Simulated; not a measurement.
The system is EuClF.

```
CELL_PARAMETERS angstrom
4.08367 0.00000 0.00000
0.00000 4.08367 0.00000
0.00000 0.00000 6.97853
ATOMIC_POSITIONS crystal
Eu 0.50000 0.00000 0.20598
Eu 0.00000 0.50000 0.79402
Cl 0.50000 0.00000 0.64500
Cl 0.00000 0.50000 0.35500
F 0.50000 0.50000 0.00000
F 0.00000 0.00000 0.00000
```

The cell comes from a database or a generator and needn't be the stable form of this composition.

| Property | Result |
| --- | --- |
| Program | unnamed code |
| Task | single point |
| Functional | PBE |
| Potentials or basis | built-in PAW |
| Cutoff | 420 eV (not typed: the program's choice for these potentials) |
| k mesh | 7 × 7 × 4 |
| Occupations | fermi-dirac, width 0.05 eV |
| Spin | collinear spin, ferromagnetic start |
| Starting moments | [7.0, 7.0, 0.0, 0.0, 0.0, 0.0] μB |

On this cell: pressure 1.8 GPa; largest force 0.123 eV/Å; net moment 14.00 μB per cell; site moments Eu +6.72; Cl -0.01; F -0.00 μB; band gap on the k mesh 0.73 eV, indirect (least direct gap 0.76 eV).

The same run follows on a disturbed copy (atoms moved at random, drawn with an rms of 0.05 Å):

```
Eu Cl F
1.0
     4.08367    0.00000    0.00000
     0.00000    4.08367    0.00000
     0.00000    0.00000    6.97853
Eu Cl F
2 2 2
Direct
  0.49512 0.00668 0.20786
  0.00056 0.50383 0.79838
  0.49884 0.98862 0.64317
  0.99344 0.49586 0.35803
  0.49183 0.50487 0.00125
  0.00326 0.99859 0.00107
```

What does the disturbed cell give?

The energy moves by +2.3 meV/atom; pressure 1.9 GPa; largest force 0.310 eV/Å; net moment 14.00 μB per cell; site moments Eu +6.71, +6.70; Cl -0.01; F -0.01 μB; band gap on the k mesh 0.74 eV, indirect (least direct gap 0.78 eV).

Forces in eV/Å, atoms in the order of the input:
```
Eu   0.058 -0.089  0.161
Eu  -0.090 -0.113 -0.274
Cl  -0.007  0.125  0.044
Cl   0.028  0.036 -0.010
F    0.155 -0.050  0.044
F   -0.145  0.091  0.036
```

Stress tensor (GPa, compression positive):
```
 1.92  0.00  0.18
 0.00  1.89 -0.02
 0.18 -0.02  2.02
```

Caveats: odd divisions of the mesh miss points on the zone boundary, where band edges often lie, so the gap on the mesh can be too wide; spin-orbit coupling is left out, which moves the levels of the heavy elements; without U or exact exchange the f levels are misplaced, which can shift volumes.

A k mesh can miss the band edges.

Of two timed runs behind this (PBE single point; inputs of 6 atoms), the shorter needed 22 s of wall time and the longer 3.8 min, on 2 threads of Arm Neoverse V1. Launch command: `dft run input.yaml --threads 2 --pin off --max-ram 5120MiB --backend cpu --events-out ev --progress --plain --runs-dir out`. The hosts were shared with other jobs. The program was a development build.
